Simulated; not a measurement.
TiMo: the effect of functional

TiMo:

```
Mo Ti
1.0
     1.58288   -2.34458    0.00000
     1.58288    2.34458    0.00000
     0.00000    0.00000    4.22219
Mo Ti
1 1
Direct
  0.00000 0.00000 0.00000
  0.50000 0.50000 0.50000
```

The cell comes from a database or a generator and needn't be the stable form of this composition.

The cell isn't the ideal one: volume scaled by 0.98.

Alike in all runs:

- Program: an electronic-structure code
- Task: single point
- Potentials or basis: built-in PAW
- k mesh: 10 × 10 × 6
- Occupations: fermi-dirac, width 0.05 eV
- Spin: no spin polarisation

One run gave: pressure -3.2 GPa. Which functional did it use?
A. LDA
B. r2SCAN
C. PBEsol

C.

| functional | cutoff | pressure (GPa) |
| --- | --- | --- |
| LDA | 420 eV (not typed: the program's choice for these potentials) | -8.2 |
| PBEsol | 420 eV (not typed: the program's choice for these potentials) | -3.2 |
| r2SCAN | 500 eV (not typed: the program's choice for these potentials) | 1.7 |

Caveats: the PAW data sets come from PBE, with cores solved anew for the run's functional, which leaves a small shift of forces and pressure.

Runs at the PBE level aren't shown here.

Wall time of the runs with 2 atoms in the input: LDA single point, 3.4 s; PBEsol single point, 4.2 s; r2SCAN single point, 7.1 s. They ran on one thread of Intel Xeon at 2.3 GHz. Each time covers all that its run computed. The hosts were shared with other jobs. The program was a development build.
